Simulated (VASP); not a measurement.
Write the native input for VASP 6.6.1 that does the following.

```
Task                   : single point
Functional             : PBE
Potentials or basis    : VASP PAW PBE potentials, release 64 (Sn_d_GW, S_GW)
Cutoff                 : 450 eV
k mesh                 : 4 × 4 × 2
Occupations            : gaussian, width 0.02 eV
Spin                   : no spin polarisation
Further INCAR settings : ALGO = Normal; EDIFF = 1e-06; NBANDS = 20
```

The structure of SnS2 (Berndtite-2T) lies in POSCAR:

```
SnS2
1.0
    3.6390000000      0.0000000000      0.0000000000
   -1.8195000000      3.1514664444      0.0000000000
    0.0000000000      0.0000000000      5.8680000000
Sn S
1 2
Direct
    0.0000000000      0.0000000000      0.0000000000
    0.6666666667      0.3333333333      0.7500000000
    0.3333333333      0.6666666667      0.2500000000
```

The input as run:

INCAR

```
ALGO = Normal
EDIFF = 1E-6
ENCUT = 450
GGA = PE
ISIF = 2
ISMEAR = 0
LASPH = T
LCHARG = T
LELF = T
LREAL = F
LVHAR = T
LWAVE = F
NBANDS = 20
NELM = 80
PREC = Accurate
SIGMA = 0.02
```

KPOINTS

```
k-points
0
Gamma
  4 4 2
```

Potentials or basis: VASP PAW PBE potentials, release 64 (Sn_d_GW, S_GW).

Launch:

```bash
$ cat potpaw_PBE.64/Sn_d_GW/POTCAR potpaw_PBE.64/S_GW/POTCAR > POTCAR
$ mpirun -np 1 vasp_std > vasp.out
```

Results of the run:

The pressure is 4.5 GPa, the largest force is 0.218 eV/Å and the band gap on the k mesh is 1.50 eV, indirect (least direct gap 1.96 eV).

Caveat: the k mesh is coarse (spacing up to 0.54 Å⁻¹), so the values aren't converged; spin-orbit coupling is left out, which moves the levels of the heavy elements; this functional lacks dispersion, which binds the layers, so the pressure and a relaxed spacing across them are unreliable.

Run time: 25 s on 1 thread of Intel(R) Xeon(R) Platinum 8488C (Sapphire Rapids), with other jobs on the host, peak memory 0.18 GiB.
